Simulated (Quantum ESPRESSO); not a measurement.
TaRu:

```xyz
2
Lattice="1.6541 -2.3416 0.0000 1.6541 2.3416 0.0000 0.0000 0.0000 4.1624" Properties=species:S:1:pos:R:3 pbc="T T T"
Ta    1.6541    0.0000    2.0812
Ru    0.0000    0.0000    0.0000
```

The cell comes from a database or a generator and needn't be the stable form of this composition.

```yaml
Program: Quantum ESPRESSO 7.5
Task: single point
Functional: PBEsol
Potentials_or_basis: GBRV 1.5 PBEsol
Cutoff: 762 eV
Density_cutoff: 6095 eV
k_mesh: 10 × 10 × 7
Occupations: fermi-dirac, width 0.05 eV
Spin: no spin polarisation
```

On this cell: pressure -9.0 GPa; largest force under 0.003 eV/Å; band gap on the k mesh none (metal or under the smearing width).

The same run follows on a disturbed copy (atoms moved at random, drawn with an rms of 0.05 Å):

```
Ta Ru
1.0
     1.65412   -2.34161    0.00000
     1.65412    2.34161    0.00000
     0.00000    0.00000    4.16242
Ta Ru
1 1
Cartesian
  1.6834 0.0026 2.0644
  -0.0193 -0.0762 -0.0576
```

Problem. What does the disturbed cell give?

Solution. The energy (extrapolated to zero smearing) moves by +12.0 meV/atom; pressure -8.6 GPa; largest force 0.510 eV/Å; band gap on the k mesh none (metal or under the smearing width).

Forces on the atoms (eV/Å):
```
Ta  -0.203 -0.285 -0.371
Ru   0.203  0.285  0.371
```

Stress tensor (GPa, compression positive):
```
 -7.71  -0.09   0.22
 -0.09 -10.01   0.22
  0.22   0.22  -7.99
```

Time and hardware: of two timed runs behind this (PBEsol single point; inputs of 2 atoms), the shorter needed 28 s of wall time and the longer 66 s, on 2 MPI ranks of Arm Neoverse V2. Launch command of the longer: `OMP_NUM_THREADS=1 mpirun -n 2 pw.x -nk 2 -in pw.in > pw.out`. The hosts were shared, so the times are rough.
